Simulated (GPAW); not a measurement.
A run of GPAW 26.7.0:

Contents of run.py:

```python
from ase.dft.bandgap import bandgap
from ase.io import read, write
from ase.units import GPa
from gpaw import GPAW, PW

atoms = read('POSCAR')

calc = GPAW(mode=PW(600),
            xc='PBE',
            kpts={'size': (7, 7, 7), 'gamma': True},
            occupations={'name': 'methfessel-paxton', 'order': 0, 'width': 0.027000000000000003},
            nbands=19,
            convergence={'density': 1e-05, 'energy': 1e-05},
            maxiter=150,
            txt='gpaw.txt')
atoms.calc = calc
energy = atoms.get_potential_energy()
forces = atoms.get_forces()
stress = atoms.get_stress()
calc.write('gs.gpw')
write('result.traj', atoms)
print(f'Energy: {energy:.6f} eV')
print('Forces (eV/A):')
print(forces.round(4))
print('Stress (GPa):', (stress / GPa).round(3))
print('Fermi level:', round(calc.get_fermi_level(), 4), 'eV')
print(f'Gap: {bandgap(calc)[0]:.4f} eV, direct: {bandgap(calc, direct=True)[0]:.4f} eV')
```

Contents of POSCAR:

```
TlCl
1.0
    3.8340000000      0.0000000000      0.0000000000
    0.0000000000      3.8340000000      0.0000000000
    0.0000000000      0.0000000000      3.8340000000
Tl Cl
1 1
Direct
    0.0000000000      0.0000000000      0.0000000000
    0.5000000000      0.5000000000      0.5000000000
```

Potentials or basis: GPAW PAW data sets (gpaw-data 1.2.1), pw.

Command:

```bash
$ OMP_NUM_THREADS=1 python run.py
```

Hardware: 1 thread of Intel(R) Xeon(R) Processor @ 2.70GHz, with other jobs on the host.

Estimate the wall time of this run.

It took 11 s on 1 thread of Intel(R) Xeon(R) Processor @ 2.70GHz (shared host), peak memory 0.16 GiB. Counts: scf iterations 9, plane waves 1896, bands 19, k points 20.
